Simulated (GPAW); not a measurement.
A run of GPAW 26.7.0:

The input TiBr2.xyz:

```xyz
3
Lattice="3.6290000000 0.0000000000 0.0000000000 -1.8145000000 3.1428061903 0.0000000000 0.0000000000 0.0000000000 6.4920000000" Properties=species:S:1:pos:R:3 pbc="T T T"
Br     1.8145000002      1.0476020633      4.8690000000
Br    -0.0000000002      2.0952041270      1.6230000000
Ti     0.0000000000      0.0000000000      0.0000000000
```

Potentials or basis: GPAW PAW data sets (gpaw-data 1.2.1), pw.

Launch:

```console
$ OMP_NUM_THREADS=1 gpaw run TiBr2.xyz -p 'mode=PW(600),xc=PBE,kpts={size:(8,8,4),gamma:True},occupations={name:fermi-dirac,width:0.05},nbands=25,convergence={density:1e-05,energy:1e-05},maxiter=150,txt=gpaw.txt' --properties efs -w gs.gpw
```

Hardware: 1 thread of Arm Neoverse V2, on a shared host.

**Question.** Estimate the wall time of this run.

**Answer.** Run time: 33 s on 1 thread of Arm Neoverse V2, with other jobs on the host, peak memory 0.2 GiB. Counts: scf iterations 10, plane waves 2510, bands 25, k points 35.
